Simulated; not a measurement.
# AgPt under pressure

Computed with DFT PBE, scalar-relativistic, plane waves, PAW. Run with 420 eV cutoff, 18×18×18 k-mesh, Gaussian smearing of 0.10 eV, no spin polarisation.

Reference structure (relaxed):

```xyz
2
Lattice="1.4072 0.8124 4.7884 -1.4072 0.8124 4.7884 0.0000 -1.6249 4.7884" Properties=species:S:1:pos:R:3 pbc="T T T"
Ag    0.0000    0.0000    0.0000
Pt    0.0000    0.0000    7.1825
```

Cell and atoms are relaxed at each pressure within the symmetry of the start, at zero temperature, so transitions that lower the symmetry aren't seen. The k-mesh given is that at zero pressure and may differ at others. a, b and c are the lengths of the cell vectors above.

Spin–orbit coupling is left out, which can shift energies with elements as heavy as these.

| P (GPa) | V (Å³/atom) | V/V0 | a (Å) | b (Å) | c (Å) |
| --- | --- | --- | --- | --- | --- |
| -2 | 16.63 | 1.013 | 5.081 | 5.081 | 5.081 |
| 0 | 16.42 | 1.000 | 5.057 | 5.057 | 5.057 |
| 2 | 16.23 | 0.988 | 5.033 | 5.033 | 5.033 |
| 5 | 15.96 | 0.972 | 4.999 | 4.999 | 4.999 |
| 10 | 15.58 | 0.948 | 4.951 | 4.951 | 4.951 |
| 20 | 14.94 | 0.910 | 4.872 | 4.872 | 4.872 |
| 40 | 14.02 | 0.854 | 4.757 | 4.757 | 4.757 |

**Question.** What bulk modulus and pressure derivative fit these points?

**Answer.** A third-order Birch–Murnaghan fit gives B0 = 163 GPa and B0' = 5.6.

Cost: 7 of the runs behind this (inputs of 2 atoms) needed 79 s to 1.9 min of wall time each (median 98 s), on one thread of Intel Xeon Platinum 8259CL (Skylake/Cascade Lake), where recorded. For example: PBE cell relaxation, 95 s. Some hosts were shared with other jobs. The program was a development build.
